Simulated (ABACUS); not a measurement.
LaSb under changes of volume

One of the cells (34.170 Å³/atom); the others are scaled copies at fixed shape and fractional positions:

```
CELL_PARAMETERS angstrom
0.00000 3.24500 3.24500
3.24500 0.00000 3.24500
3.24500 3.24500 0.00000
ATOMIC_POSITIONS crystal
La 0.00000 0.00000 0.00000
Sb 0.50000 0.50000 0.50000
```

```yaml
Program: ABACUS 3.10.1
Functional: PBE
Potentials_or_basis: PseudoDojo NC SR 0.4.1 PBE standard
Cutoff: 1510 eV
Density_cutoff: 6041 eV
Basis: DZP LCAO (the cutoffs set its grid)
k_mesh: 7 × 7 × 7
Occupations: fermi-dirac, width 0.05 eV
Spin: no spin polarisation
```

```tsv
volume (Å³/atom)	energy over the lowest point (meV/atom)	pressure (GPa)
32.120	59.32	6.2
32.803	36.08	4.7
33.487	?	?
34.170	7.74	2.0
34.853	1.67	0.9
35.537	0.00	-0.1
36.220	2.73	-1.1
```

Q: What does the run at 33.487 Å³/atom give?

A: Energy over the lowest point 19.02 meV/atom; pressure 3.3 GPa.

Worked out: A Birch-Murnaghan fit of order 3 (a polynomial in V^(-2/3)) to the other rows has its minimum at 35.44 Å³/atom with B0 = V·E''(V) = 52 GPa and B' = 4.1. It gives 19.08 meV/atom at 33.487 Å³/atom, against the run's 19.02, and -dE/dV = 3.3 GPa, against 3.3.

Energies are extrapolated to zero smearing.

Caveats: the atomic orbitals were generated for these runs and aren't a published set; the basis of atomic orbitals isn't converged, which shifts pressures, moduli and gaps.

Timing: 7 timed runs behind this (PBE equation of state; inputs of 2 atoms) needed 8.1 to 9.2 s of wall time each (median 8.6 s), on 4 MPI ranks of Intel Xeon at 2.8 GHz (Skylake/Cascade Lake). Launch command: `OMP_NUM_THREADS=1 mpirun -np 4 abacus > log`. The hosts were shared, so the times are rough.
